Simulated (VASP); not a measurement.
# Density of states at the Fermi level: plain input against converged settings

Plain means here: program defaults, k points 0.5 per Å apart. The error is the difference from a run with the tightest settings of the same material. Wanted: states at the Fermi level within 5 %; Fermi level on the dense mesh within 0.02 eV.

| Material | Functional | States at the Fermi level: error | Fermi level on the dense mesh: error (eV) | Worst error over its tolerance | Time (s) | Time of the tuned input (s) |
|---|---|---|---|---|---|---|
| Fe (Im-3m) | PBE | 18 % | 0.009 | 3.6 | 0.9 | 7.7 |
| W (Im-3m) | PBE | 7.5 % | 0.193 | 9.6 | 0.6 | 24 |
| Pb (Fm-3m) | PBE | 159 % | 0.324 | 32 | 1.0 | 14 |
| Cu (Fm-3m) | PBE | 70 % | 0.180 | 14 | 0.7 | 6.7 |
| AlFe (Pm-3m) | PBE | 14 % | 0.122 | 6.1 | 1.0 | 29 |
| Ba (Im-3m) | PBEsol | 52 % | 0.045 | 10 | 0.9 | 9.7 |

6 of the 6 plain inputs miss the tolerance; the largest miss is Pb (Fm-3m), at 32 times it. The tuned input takes longer each time.

## A tuned input: Pb (Fm-3m), density of states at the Fermi level

PBE, density of states on a second, denser mesh; PAW potentials Pb_d (PBE set).

INCAR:
```
  ALGO = Normal
  EDIFF = 1E-6
  ENCUT = 250
  GGA = PE
  ISMEAR = -5
  KPAR = 2
  KPOINTS_OPT_MODE = 1
  KSPACING_OPT = 0.1
  LASPH = T
  LCHARG = F
  LREAL = F
  LWAVE = F
  NBANDS = 15
  NEDOS = 301
  NELM = 120
  PREC = Accurate
  SIGMA = 0.05
```

KPOINTS:
```
Automatic mesh
0
Gamma
  4 4 4
  0 0 0
```

POSCAR:
```
Pb
1.0
    0.0000000000      2.4750200000      2.4750200000
    2.4750200000      0.0000000000      2.4750200000
    2.4750200000      2.4750200000      0.0000000000
Pb
1
Direct
    0.0000000000      0.0000000000      0.0000000000
```

Commands:
```
cat potpaw_PBE.64/Pb_d/POTCAR > POTCAR
mpirun -np 2 vasp_std > vasp.out
```
